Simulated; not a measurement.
# BaTiO3 (P1): further runs

One crystal, BaTiO3, is run at these levels: r2SCAN+rVV10, PBE; tasks: relaxation of cell and atoms, single point.

All numbers are computed with an electronic-structure code; they aren't measurements. Logs are shortened: lines on timing, memory, paths and dates and some standing lists are left out, and cuts for length are marked.

## 1. The structure

The typed cell holds 10 atoms: a = 3.803 Å, b = 4.131 Å, c = 7.975 Å, α = 89.10°, β = 88.33°, γ = 89.36°.

## 2. Relaxation of cell and atoms, r2SCAN+rVV10

Input file input.yaml:

```yaml
crystal:
  lattice:
    - [-3.80268156, -0.05658243, -0.02181512]
    - [-0.02191438, -0.03167986, -4.13033488]
    - [-0.11316485, -7.97351199, -0.06307272]
  atoms:
    - { symbol: Ba, position: [0.04486322, 0.90916552, 0.49511477] }
    - { symbol: Ba, position: [0.00814907, 0.9218096, 0.02441397] }
    - { symbol: Ti, position: [0.45719229, 0.52057169, 0.20538669] }
    - { symbol: Ti, position: [0.50231709, 0.47064326, 0.76225275] }
    - { symbol: O, position: [0.48144089, 0.03993233, 0.24039032] }
    - { symbol: O, position: [0.45628989, 0.07297889, 0.69356516] }
    - { symbol: O, position: [0.5380255, 0.54058565, 0.44980358] }
    - { symbol: O, position: [0.5290554, 0.55799572, 0.03050014] }
    - { symbol: O, position: [0.98202325, 0.45739828, 0.26038045] }
    - { symbol: O, position: [0.00064341, 0.50891906, 0.83819216] }
hamiltonian:
  xc: r2scan
  pseudopotentials: { kind: paw }
  dispersion: rvv10
kpoints:
  mp_grid: { grid: [7, 7, 4] }
scf:
  occupations: { method: fermi_dirac, width: 0.05 }
output:
  forces: true
  stress: true
  eigenvalues: true
relax:
  f_tol: 0.01
  max_steps: 40
  cell: { stress_tol: 0.05 }
```

Potentials or basis: built-in PAW.

Started as:

```console
> dft run input.yaml --threads 4 --pin off --max-ram 11264MiB --backend cpu --events-out ev --progress --plain --runs-dir out
```

What it wrote:

```text
Warning: RAYON_NUM_THREADS=4 ignored (pool sized by the plan → 4); use --threads N
Engine: dft, aarch64-unknown-linux-gnu
Pseudopotentials: kind: paw
Pseudopotential: Ba, paw, valence charge 10, recommended cutoff 500 eV (meta_gga), Ba.paw
Pseudopotential: Ti, paw, valence charge 12, recommended cutoff 500 eV (meta_gga), Ti.paw
Pseudopotential: O, paw, valence charge 6, recommended cutoff 500 eV (meta_gga), O.paw
Functional definition: r2SCAN+rVV10
  parameter k0 = 0.174
  parameter k1 = 0.065
  parameter a1 = 4.9479
  exchange = r2scan_x(k0 = k0, k1 = k1, a1 = a1)
  correlation = r2scan_c + rvv10(11.95, 0.0093)
Crystal: 10 atoms, lattice volume = 125.197 Å³
Basis set: ecut = 500 eV, 3177 PW (Γ), exchange–correlation on 128×144×288 points (64 copies of the dense FFT grid, shifted against one another)
Bands: 50, of which v1, the nominal top of the filled ones, is band 40 counted from 1 (39 counted from 0)
Symmetry: 1 space group operations
Space group: P1 (ITA 1), of the structure as read, at distance tolerance 5.0e-5 Å
k-points: 99 of 196 (time reversal used)
Non-local potential: Ba, projectors of the file, l = 0: 3, l = 1: 2, l = 2: 2, l = 3: 2
Non-local potential: Ti, projectors of the file, l = 0: 3, l = 1: 2, l = 2: 3, l = 3: 1
Non-local potential: O, projectors of the file, l = 0: 2, l = 1: 2, l = 2: 1
PAW form: soft (Blöchl's): semilocal exchange-correlation on the pseudo side does not see the compensation charge
rVV10 density: all electrons in the spheres
PAW frozen core: Ba, regenerated for the run's functional (the file was generated under x = pbe(κ = 0.804, μ = 0.2195149727645171), c = pbe(β = 0.06672455060314922))
PAW frozen core: Ti, regenerated for the run's functional (the file was generated under x = pbe(κ = 0.804, μ = 0.2195149727645171), c = pbe(β = 0.06672455060314922))
PAW frozen core: O, regenerated for the run's functional (the file was generated under x = pbe(κ = 0.804, μ = 0.2195149727645171), c = pbe(β = 0.06672455060314922))
PAW one-centre angular grid: Ba, 302 points (default); XC on 160 Gauss nodes
PAW one-centre angular grid: Ti, 590 points (default); XC on 160 Gauss nodes
[... 193 lines left out ...]
  E_paw        = -13570.369424  (= ΣΔE_a)
  E_vpaw       = -642.474093  (= ΣTr[D̂ρ^β])
  E_aug_tail   = 0.004622  (compensation charges beyond the density's cutoff)
  E_vtau       = 73.570747  (kinetic-family band-sum trace: ∫τ·v_τ [+ j·A + Jᵃ·Aᵃ] dr)
  E_ewald      = -5620.882291
  E_core_change = -0.557728  (= ΣΔE_core)
  E_smearing   = -0.000000  (= −TS)
  E_closure    = -0.000000  (closes the sum)
  Σ components = -20360.520492   (vs F -20360.520492, Δ=0.00e0)
--- Forces (eV/Å), atoms counted from 1 ---
  atom   1  Ba    -0.00001919     0.00001323    -0.00002758
  atom   2  Ba     0.00001391     0.00006447    -0.00007421
  atom   3  Ti     0.00002497     0.00031903     0.00001257
  atom   4  Ti     0.00001729     0.00036741     0.00002642
  atom   5  O     -0.00002165    -0.00005531    -0.00000918
  atom   6  O     -0.00005318    -0.00008368     0.00000212
  atom   7  O      0.00000552    -0.00023662     0.00009040
  atom   8  O      0.00005897    -0.00029080     0.00000881
  atom   9  O     -0.00005450    -0.00004182    -0.00001292
  atom  10  O     -0.00000426    -0.00008157    -0.00004960
  max |Σ_I F_I| component: 3.32e-5 eV/Å
--- Stress (GPa, compression-positive) ---
       -0.008421       0.000551       0.000204
        0.000551      -0.007243       0.000567
        0.000204       0.000567      -0.008572
  P = ⅓ Tr σ = -0.0081 GPa (-0.081 kbar)
--- Band table (eV; the first three rows and the last of 99) ---
  k-point 0: bands = ["-48.6010", "-48.6001", "-23.8482", "-23.7923", "-23.7921", "-23.7901", "-23.7887", "-23.7877", "-15.3585", "-15.2249", "-8.0858", "-7.8539", "-7.2311", "-7.2309", "-7.2002", "-6.9240", "-0.1435", "-0.1432", "-0.1431", "0.0272", "0.0334", "0.2462", "5.9323", "7.1978", "7.2128", "7.6537", "7.6539", "7.6579", "7.8445", "7.8662", "8.2096", "8.3067", "8.5688", "8.5689", "8.7842", "8.9798", "9.0856", "9.4444", "9.5540", "9.5540", "12.6458", "12.6468", "12.7822", "12.7907", "14.0487", "14.1468", "14.6962", "14.7289", "14.7292", "15.5888"]
  k-point 1: bands = ["-48.6009", "-48.6002", "-23.8399", "-23.7996", "-23.7919", "-23.7904", "-23.7893", "-23.7880", "-15.3394", "-15.2450", "-8.0357", "-7.8620", "-7.2266", "-7.2171", "-7.2048", "-6.9907", "-0.1193", "-0.1189", "-0.0854", "0.0011", "0.0062", "0.1895", "6.1684", "7.2853", "7.3017", "7.3820", "7.6127", "7.6240", "7.9389", "7.9487", "8.2718", "8.3907", "8.4078", "8.4261", "8.6920", "9.0655", "9.1472", "9.1606", "9.4772", "9.5241", "12.6736", "12.7726", "12.8831", "12.8986", "13.8338", "13.9324", "14.7092", "14.7277", "15.1358", "15.8707"]
  k-point 2: bands = ["-48.6006", "-48.6006", "-23.8197", "-23.8197", "-23.7912", "-23.7912", "-23.7887", "-23.7887", "-15.2927", "-15.2927", "-7.9289", "-7.9289", "-7.2158", "-7.2158", "-7.1293", "-7.1293", "-0.0601", "-0.0601", "-0.0576", "-0.0576", "0.0525", "0.0525", "6.7584", "6.7584", "7.4744", "7.4744", "7.4916", "7.4916", "8.1323", "8.1323", "8.1648", "8.1648", "8.4628", "8.4628", "8.7107", "8.7107", "9.2867", "9.2867", "9.3049", "9.3049", "12.7284", "12.7284", "13.3332", "13.3332", "13.4199", "13.4199", "14.7223", "14.7223", "15.8463", "15.8463"]
  k-point 98: bands = ["-48.5998", "-48.5992", "-23.8445", "-23.8423", "-23.8361", "-23.7997", "-23.7977", "-23.7962", "-15.2038", "-15.1453", "-7.9128", "-7.5546", "-7.1702", "-7.1253", "-7.0957", "-7.0072", "-0.3251", "-0.2852", "-0.1396", "0.0065", "0.0737", "0.1801", "5.8295", "5.9513", "6.2861", "6.3855", "6.8747", "7.2012", "7.2424", "7.3379", "7.4154", "7.6224", "7.9478", "8.3998", "8.7550", "8.9334", "9.0125", "9.0246", "9.1464", "9.7237", "13.2048", "13.9471", "14.0027", "14.0846", "14.1406", "14.4022", "15.3718", "15.9777", "16.8392", "17.8471"]
--- Relaxed structure (9 steps of the walk, 8 accepted, 2 SCFs on fresh bases) ---
  F+E_penalty+E_count = -20360.52049247 eV   max|allowed force component| = 3.700e-4 eV/Å   (the final SCF, on the basis selected at the relaxed cell)
  cell:  # Å, volume = 128.4158 Å³
    - [-4.004422915860428, -0.005097113954077042, -0.00500711679203401]
    - [-0.005505389905423284, -0.005369240814016341, -4.004467593267374]
    - [-0.010721662187908057, -8.00821643103207, -0.010186402107329698]
  atoms:
    - { symbol: Ba, position: [-0.005920455743325682, 0.9940766730822197, 0.4970520321798753] }
    - { symbol: Ba, position: [-0.005918943243178128, 0.9940742629861716, -0.0029476631718127243] }
    - { symbol: Ti, position: [0.4819069730770396, 0.48189815335884384, 0.2409819557779406] }
    - { symbol: Ti, position: [0.4819062067754058, 0.4818987933269288, 0.7409820859147485] }
    - { symbol: O, position: [0.5053969131591898, 0.013215188981049454, 0.2526924041027371] }
    - { symbol: O, position: [0.5053963443008439, 0.013214709320255152, 0.7526921271697505] }
    - { symbol: O, position: [0.5054075923721005, 0.5054127794127612, 0.5065804483754829] }
    - { symbol: O, position: [0.5054096795434617, 0.5054094117770409, 0.006580215302589287] }
    - { symbol: O, position: [1.0132074042392238, 0.5054008269992932, 0.25269333995069587] }
    - { symbol: O, position: [0.013208295519238154, 0.5053992007554362, 0.7526930443979921] }
```

Run time: 11 min. Hardware: 4 threads of Arm Neoverse V1, shared host; peak memory 1.3 GiB.

Results:

| Quantity | Value |
| --- | --- |
| Free energy | -20360.5205 eV |
| Relaxed volume | 12.84 Å³/atom |
| Relaxed cell | a = 4.004 Å, b = 4.004 Å, c = 8.008 Å, α = 89.85°, β = 89.85°, γ = 89.85° |
| Space group after relaxing (to 0.05 Å) | R3m (No. 160) |
| Energy gained by relaxing | 1085.2 meV/atom |
| Ionic steps | 10 |
| Pressure after relaxing | 0.0 GPa |
| Band gap on the k mesh | 2.78 eV, indirect (least direct gap 2.96 eV) |

The path:
| step | energy change (eV) | largest force (eV/Å) | volume (Å³) |
| --- | --- | --- | --- |
| 1 | 0.0000 | 27.2148 | 125.20 |
| 2 | -6.9992 | 10.7741 | 131.68 |
| 3 | -9.7421 | 3.2928 | 131.39 |
| 4 | -10.6383 | 1.3142 | 131.39 |
| 5 | -10.8416 | 0.1268 | 128.38 |
| 6 | -10.8494 | 0.0576 | 128.60 |
| 7 | -10.8506 | 0.0022 | 128.44 |
| 8 | -10.8520 | 0.0021 | 128.44 |
| 9 | -10.8520 | 0.0004 | 128.42 |
| 10 | -10.8520 | 0.0004 | 128.42 |

Final structure:
```cif
data_structure
_symmetry_space_group_name_H-M 'P 1'
_symmetry_Int_Tables_number 1
_cell_length_a 4.0044
_cell_length_b 4.0045
_cell_length_c 8.0082
_cell_angle_alpha 89.850
_cell_angle_beta 89.850
_cell_angle_gamma 89.849
_cell_volume 128.42
loop_
_atom_site_label
_atom_site_type_symbol
_atom_site_fract_x
_atom_site_fract_y
_atom_site_fract_z
_atom_site_occupancy
Ba1 Ba 0.99408 0.99408 0.49705 1
Ba2 Ba 0.99408 0.99407 0.99705 1
Ti1 Ti 0.48191 0.48190 0.24098 1
Ti2 Ti 0.48191 0.48190 0.74098 1
O1 O 0.50540 0.01322 0.25269 1
O2 O 0.50540 0.01321 0.75269 1
O3 O 0.50541 0.50541 0.50658 1
O4 O 0.50541 0.50541 0.00658 1
O5 O 0.01321 0.50540 0.25269 1
O6 O 0.01321 0.50540 0.75269 1
```

Levels at points of the mesh, in eV from the valence-band top:
```
            k point  band 36  band 37  band 38  band 39  band 40  band 41  band 42  band 43  band 44  band 45
 (0.00, 0.00, 0.00)    -0.89    -0.78    -0.42    -0.31    -0.31     2.78     2.78     2.92     2.92     4.18
(0.00, 0.00, -0.50)    -1.16    -0.58    -0.58    -0.56    -0.56     2.86     2.86     3.47     3.47     3.55
```

Caveat: odd divisions of the mesh miss points on the zone boundary, where band edges often lie, so the gap on the mesh can be too wide; the plane-wave basis is chosen anew once the cell has moved, so the energies of steps on either side of that aren't comparable; spin-orbit coupling is left out, which moves the levels of the heavy elements; the PAW data sets come from PBE, with cores solved anew for the run's functional, which leaves a small shift of forces and pressure. r2SCAN opens gaps a little over a GGA but as a rule still falls short of measured ones.

## 3. Single point, PBE

Changes to input.yaml since step 2:

```diff
@@ -17,5 +17,4 @@
 hamiltonian:
-  xc: r2scan
+  xc: pbe
   pseudopotentials: { kind: paw }
-  dispersion: rvv10
 kpoints:
@@ -24,2 +23,4 @@
   occupations: { method: fermi_dirac, width: 0.05 }
+basis:
+  ecutwfc: "350 eV"
 output:
@@ -28,5 +29 @@
   eigenvalues: true
-relax:
-  f_tol: 0.01
-  max_steps: 40
-  cell: { stress_tol: 0.05 }
```

Potentials or basis: built-in PAW.

Started as:

```console
> dft run input.yaml --threads 4 --pin off --max-ram 11264MiB --backend cpu --events-out ev --progress --plain --runs-dir out
```

What it wrote:

```text
Warning: basis.ecutwfc = 350 eV is below the records' recommended 420 eV, and the density's cutoff is lower with it unless basis.ecutrho_ratio is high enough to keep the records' density cutoff: compare with a run at a higher cutoff
Warning: RAYON_NUM_THREADS=4 ignored (pool sized by the plan → 4); use --threads N
[... 2 set-up lines as earlier in the session ...]
Pseudopotential: Ba, paw, valence charge 10, recommended cutoff 420 eV (normal), Ba.paw
Pseudopotential: Ti, paw, valence charge 12, recommended cutoff 420 eV (normal), Ti.paw
Pseudopotential: O, paw, valence charge 6, recommended cutoff 420 eV (normal), O.paw
Functional definition: PBE
[... 61 lines left out ...]
  atom   7  O      0.31870286    -5.66638953     0.51687711
  atom   8  O     -2.41772457    23.68154561    -0.74059765
  atom   9  O     -0.36802880     2.17374714    -0.87369140
  atom  10  O     -0.44351524     3.65144778     1.48999884
  max |Σ_I F_I| component: 1.03e-4 eV/Å
--- Stress (GPa, compression-positive) ---
       30.686415      -7.561746      -1.499449
       -7.561746      58.760313      -0.978873
       -1.499449      -0.978873      20.278800
  P = ⅓ Tr σ = 36.5752 GPa (365.752 kbar)
--- Band table (eV; the first three rows and the last of 99) ---
  k-point 0: bands = ["-46.5404", "-44.3629", "-22.9551", "-22.7871", "-22.7432", "-22.4592", "-20.4086", "-20.3366", "-14.2244", "-13.1958", "-7.3249", "-6.7432", "-6.4275", "-5.3758", "-4.5496", "-4.0989", "0.2412", "0.4605", "1.0243", "1.5697", "1.7206", "1.9294", "5.3664", "5.9147", "6.0906", "7.1926", "7.3253", "7.5312", "7.7376", "7.9247", "8.1981", "8.7091", "8.9681", "9.4252", "9.9331", "10.4195", "10.4834", "10.5521", "11.2518", "11.7370", "12.1788", "13.2505", "13.8603", "14.0318", "14.2039", "14.6641", "15.9958", "16.2575", "16.2933"]
  k-point 1: bands = ["-46.5405", "-44.3629", "-22.9551", "-22.7865", "-22.7431", "-22.4601", "-20.4087", "-20.3367", "-14.2221", "-13.1995", "-7.3197", "-6.7127", "-6.4447", "-5.3913", "-4.5522", "-4.1077", "0.2415", "0.4587", "1.0390", "1.5449", "1.7258", "1.9374", "5.3968", "5.8989", "6.1403", "7.1514", "7.3197", "7.4912", "7.8012", "7.9096", "8.2176", "8.7681", "8.9546", "9.3717", "9.9479", "10.3670", "10.4486", "10.5551", "11.2617", "11.7204", "12.1634", "13.2458", "13.8547", "14.0101", "14.1991", "14.6713", "15.9697", "16.3554", "16.5184"]
  k-point 2: bands = ["-46.5404", "-44.3629", "-22.9551", "-22.7859", "-22.7428", "-22.4610", "-20.4087", "-20.3366", "-14.2197", "-13.2033", "-7.3146", "-6.6763", "-6.4674", "-5.4069", "-4.5547", "-4.1165", "0.2419", "0.4570", "1.0550", "1.5206", "1.7298", "1.9453", "5.4280", "5.8877", "6.1884", "7.1271", "7.3229", "7.4273", "7.8672", "7.9148", "8.2121", "8.8609", "8.9189", "9.3239", "9.9624", "10.2716", "10.4517", "10.5585", "11.2718", "11.7029", "12.1475", "13.2492", "13.8559", "13.9879", "14.1862", "14.6876", "15.9768", "16.4441", "16.6095"]
  k-point 98: bands = ["-46.5384", "-44.3604", "-22.9577", "-22.8252", "-22.7642", "-22.4525", "-20.4923", "-20.3482", "-14.0063", "-12.9968", "-7.1516", "-6.8313", "-6.5988", "-4.9966", "-4.7432", "-4.2827", "0.1282", "0.4832", "0.7692", "1.3707", "1.6242", "1.8224", "5.2490", "5.5707", "6.1843", "6.7465", "7.0491", "7.3076", "7.7029", "7.7513", "8.0889", "8.5527", "9.0240", "9.3794", "9.6706", "9.9228", "10.5216", "10.9173", "11.2639", "11.5966", "12.6931", "12.9202", "13.5884", "13.9520", "14.7188", "15.3189", "16.1741", "16.5761", "17.0829"]
```

It took 14 s on 4 threads of Arm Neoverse V1, shared host; peak memory 0.63 GiB.

Results:

- Free energy: -20308.2059 eV
- Pressure: 36.6 GPa
- Largest force: 26.563 eV/Å
- Band gap on the k mesh: 0.33 eV, indirect (least direct gap 0.44 eV)

Forces in eV/Å, atoms in the order of the input:
```
Ba    1.950   2.249  -1.871
Ba    0.617  -0.416  -5.827
Ti    2.262 -26.023   4.824
Ti   -0.100   2.125   0.535
O    -0.145   1.469   1.773
O    -1.673  -3.244   0.173
O     0.319  -5.666   0.517
O    -2.418  23.682  -0.741
O    -0.368   2.174  -0.874
O    -0.444   3.651   1.490
```

Stress tensor (GPa, compression positive):
```
30.69 -7.56 -1.50
-7.56 58.76 -0.98
-1.50 -0.98 20.28
```

Levels at points of the mesh, in eV from the valence-band top:
```tsv
k point	band 36	band 37	band 38	band 39	band 40	band 41	band 42	band 43	band 44	band 45
(0.00, 0.00, 0.00)	-1.40	-1.33	-1.26	-0.56	-0.08	0.36	1.44	2.05	2.22	2.39
(0.00, 0.00, -0.50)	-1.54	-1.36	-1.26	-0.54	-0.11	0.33	1.43	2.04	2.17	2.37
```

Caveat: the pressure on the cell as given is tens of GPa; odd divisions of the mesh miss points on the zone boundary, where band edges often lie, so the gap on the mesh can be too wide; the pressure holds a Pulay correction of +6.0 GPa for the finite cutoff; spin-orbit coupling is left out, which moves the levels of the heavy elements; forces of over 1 eV/Å show positions far from the minimum, so gaps and moduli don't describe the material at rest; the cutoff lies under the one recommended for these potentials.
